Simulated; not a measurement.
ScAg: what symmetry allows forces and stress to be

```xyz
2
Lattice="3.4120 0.0000 0.0000 0.0000 3.4120 0.0000 0.0000 0.0000 3.4120" Properties=species:S:1:pos:R:3 pbc="T T T"
Sc    1.7060    1.7510    1.7060
Ag    0.0000    0.0000    0.0000
```

Computed with an electronic-structure code, DFT PBE, scalar-relativistic, plane waves, PAW.

Cutoff 420 eV; k points 12×12×12 on the computed 2-atom cell (Γ-centred); Gaussian smearing, width 0.10 eV; no spin polarisation.

This distorted cell has space group P4mm, with 8 operations.

**Question.** Without a calculation: in which directions can each atom feel a force?

**Answer.** A force must be left unchanged by every operation that keeps its atom in place, so it lies in the space that those operations leave fixed. Atoms that the group maps onto each other feel forces of one size.
| atom | site symmetry | operations at the site | equivalent to atom | allowed force (Cartesian) |
| --- | --- | --- | --- | --- |
| Sc1 | 4mm | 8 | 1 | along (0.00, 1.00, 0.00) |
| Ag2 | 4mm | 8 | 2 | along (0.00, 1.00, 0.00) |

That leaves 2 independent force components of 6, tied by 1 condition that the forces sum to zero, so 1 remains. A relaxation in this cell that keeps the symmetry moves the atoms in these directions alone.

**Question.** And the stress tensor?

**Answer.** It must be invariant under the point group, which leaves 2 independent components: yz, xz, xy vanish; xx = zz.

**Question.** Do the computed values obey this?

**Answer.** Yes. Forces (eV/Å):
```
Sc1  0.000 -0.145  0.000
Ag2  0.000  0.145  0.000
```

Stress (GPa, compression positive, xx yy zz yz xz xy): 1.93 1.90 1.93 0.00 0.00 0.00. The program imposes the same operations on density, forces and stress, so this confirms the analysis and is no independent test of the calculation.

The PBE single point behind this (2 atoms in its input) took 10 s (wall time) on one thread (processor not recorded). The program was a development build.
